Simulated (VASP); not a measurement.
Wanted: the native input for a VASP 6.6.1 run.

```
Task                   : single point
Functional             : PBE
Potentials or basis    : VASP PAW PBE potentials, release 64 (Mg, Zn, O)
Cutoff                 : 520 eV
k mesh                 : 12 × 12 × 6
Occupations            : fermi-dirac, width 0.02 eV
Spin                   : no spin polarisation
Dipole correction      : no
Further INCAR settings : ALGO = Fast; EDIFF = 1e-07; NBANDS = 21
```

The structure of MgZnO2 lies in POSCAR:

```
MgZnO2
1.0
    3.2844987064      0.0000000000      0.0000000000
   -1.6422493532      2.8238452481      0.0000000000
    0.0000000000      0.0000000000      5.1291429081
Mg Zn O
1 1 2
Direct
    0.3329455769      0.6658911539      0.4963409003
    0.6671219663      0.3342439326      0.0024204495
    0.3325749070      0.6651498140      0.8840984582
    0.6673575498      0.3347150995      0.3891401922
```

The cell comes from a database or a generator and needn't be the stable form of this composition.

The cell isn't the ideal one: uniaxial_x strain +0.7%.

The input as run:

INCAR

```
SYSTEM = MgZnO2
  ALGO = Fast
  EDIFF = 1E-7
  ENCUT = 520
  GGA = PE
  ISIF = 2
  ISMEAR = -1
  LASPH = .True.
  LCHARG = .True.
  LELF = .True.
  LREAL = .False.
  LVHAR = .True.
  LWAVE = .False.
  NBANDS = 21
  NELM = 100
  PREC = Accurate
  SIGMA = 0.02
```

KPOINTS

```
k-points
0
Gamma
  12 12 6
  0 0 0
```

Potentials or basis: VASP PAW PBE potentials, release 64 (Mg, Zn, O).

Command:

```bash
$ cat potpaw_PBE.64/Mg/POTCAR potpaw_PBE.64/Zn/POTCAR potpaw_PBE.64/O/POTCAR > POTCAR
$ mpirun -np 1 vasp_std > vasp.out
```

Results of the run:

| Property | Result |
| --- | --- |
| Pressure | 4.2 GPa |
| Largest force | 0.165 eV/Å |
| Band gap on the k mesh | 1.78 eV, direct |

It took 5.3 min on 1 thread of Intel(R) Xeon(R) Platinum 8375C CPU @ 2.90GHz (Ice Lake) (shared host), peak memory 0.35 GiB.
